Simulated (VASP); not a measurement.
Here is a VASP 6.6.1 calculation.

The input INCAR:

```
  ALGO = Normal
  EDIFF = 1E-7
  ENCUT = 520
  GGA = PE
  ISIF = 2
  ISMEAR = -1
  LASPH = T
  LCHARG = F
  LREAL = F
  LWAVE = F
  NBANDS = 47
  NELM = 100
  PREC = Accurate
  SIGMA = 0.05
```

The input KPOINTS:

```
k-points
0
Gamma
  5 5 5
```

POSCAR

```
KCdN3O6
1.0
    3.7943500000      2.1906689939      3.0428333333
   -3.7943500000      2.1906689939      3.0428333333
    0.0000000000     -4.3813379878      3.0428333333
Cd K O N
1 1 6 3
Direct
    0.1096000000      0.1096000000      0.1096000000
    0.6396000000      0.6396000000      0.6396000000
    0.1658000000      0.6846000000      0.3232000000
    0.6846000000      0.3232000000      0.1658000000
    0.3232000000      0.1658000000      0.6846000000
    0.1642000000      0.6814000000      0.9275000000
    0.6814000000      0.9275000000      0.1642000000
    0.9275000000      0.1642000000      0.6814000000
    0.1746000000      0.5631000000      0.1245000000
    0.5631000000      0.1245000000      0.1746000000
    0.1245000000      0.1746000000      0.5631000000
```

Potentials or basis: VASP PAW PBE potentials, release 64 (Cd, K_sv, O, N).

Run with:

```console
$ cat potpaw_PBE.64/Cd/POTCAR potpaw_PBE.64/K_sv/POTCAR potpaw_PBE.64/O/POTCAR potpaw_PBE.64/N/POTCAR > POTCAR
$ mpirun -np 1 vasp_std > vasp.out
```

Task: What does it give for the band gap on the k mesh?

Result: 2.29 eV, indirect (least direct gap 2.30 eV).

Task: Estimate the largest force.

Result: 2.144 eV/Å.

Forces on the atoms (eV/Å):
```
Cd   0.000  0.000  0.008
K    0.000  0.000 -0.053
O   -0.507 -0.724  1.125
O   -0.373  0.801  1.125
O    0.880 -0.077  1.125
O   -0.884  1.911 -0.407
O    2.097 -0.190 -0.407
O   -1.213 -1.721 -0.407
N    1.327 -1.140 -0.703
N   -1.651 -0.579 -0.703
N    0.324  1.719 -0.703
```

Caveat: the standard files for N, O and F lose accuracy on very short bonds; an odd mesh through Γ misses points on the zone boundary, where band edges often lie; forces of over 1 eV/Å show positions far from the minimum, so gaps and moduli don't describe the material at rest. Expect the measured gap to be larger: semilocal functionals such as PBE lack the derivative discontinuity.

The PBE single point behind this (11 atoms in its input) took 2.4 min of wall time on one MPI rank of Intel Xeon Platinum 8488C (Sapphire Rapids). The host was shared with other jobs.
